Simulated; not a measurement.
Mn2B (I4/mcm)

The calculation used an electronic-structure code, DFT r2SCAN, scalar-relativistic, plane waves, PAW.

Plane waves to 500 eV, a k mesh through Γ of 12×12×12 on the computed 6-atom cell and Gaussian smearing (0.10 eV); collinear spin from starting moments 2.15 2.15 2.15 2.15 -0.2 -0.2 μB.

The structure is relaxed at this level of theory with its symmetry kept. Whether it is the stable form of this composition wasn't checked.

Space group I4/mcm (No. 140). a = 5.150 Å, b = 5.150 Å, c = 4.177 Å, α = 90.00°, β = 90.00°, γ = 90.00°
```csv
atom,site,symmetry,x,y,z
Mn,8h,m.2m,0.1646,0.6646,0.5000
B,4a,422,0.0000,0.0000,0.7500
```

```
Space group                                                       : I4/mcm (No. 140)
Volume per atom                                                   : 9.23 Å³
Formation energy from the elements' standard states (uncorrected) : -0.254 eV/atom
Generalised Kohn–Sham band gap                                    : none (metal)
Density of states at the Fermi level                              : 4.24 states/eV per cell
Löwdin character within 0.5 eV of the Fermi level                 : Mn 3d 92 %
Bader charges (e)                                                 : Mn (4 in the cell) 0.39, B (2 in the cell) -0.78
Total moment                                                      : 7.57 μB per cell
Site moments (μB; atoms counted from 1 over the whole cell)       : Mn (atom 1) 1.95, Mn (atom 2) 1.95, Mn (atom 3) 1.95, Mn (atom 4) 1.95, B (atom 5) -0.18, B (atom 6) -0.18
```

The state reached may not be the lowest one. The run saw a state lower than the one given here. Only parallel moments were tried here.

Only this magnetic start was tried.

Cost: 1 run of about 6.9 core-minutes, on Arm Neoverse V1 (shared hosts).